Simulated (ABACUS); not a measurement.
BaO:

```
Ba O
1.0
     0.00000    2.75000    2.75000
     2.75000    0.00000    2.75000
     2.75000    2.75000    0.00000
Ba O
1 1
Direct
  0.00000 0.00000 0.00000
  0.50000 0.50000 0.50000
```

Base run:

- Program: ABACUS 3.10.1
- Functional: PBE
- Potentials or basis: PseudoDojo NC SR 0.4.1 PBE standard
- Cutoff: 1361 eV
- Density cutoff: 5442 eV
- Basis: DZP LCAO (the cutoffs set its grid)
- k mesh: 6 × 6 × 6
- Occupations: fermi-dirac, width 0.05 eV
- Spin: no spin polarisation

Its results: band gap on the k mesh 1.83 eV, direct; pressure 5.4 GPa.

The run is repeated on the same cell with these changes: cutoff from 1361 eV to 1143 eV; density cutoff from 5442 eV to 4572 eV; basis from DZP LCAO (the cutoffs set its grid) to plane waves. What comes out?

Band gap on the k mesh 1.94 eV, direct; pressure 3.8 GPa.

Caveats: this release of the barium file is off; spin-orbit coupling is left out, which moves the levels of the heavy elements; the atomic orbitals were generated for these runs and aren't a published set (some runs); the basis of atomic orbitals isn't converged, which shifts pressures, moduli and gaps (some runs).

A k mesh can miss the band edges.

Of two timed runs behind this (PBE single point; inputs of 2 atoms), the shorter took 3.4 s of wall time and the longer 4.5 s, on 4 MPI ranks of Intel Xeon 6975P-C (Granite Rapids). The hosts were shared with other jobs, which can slow a run.
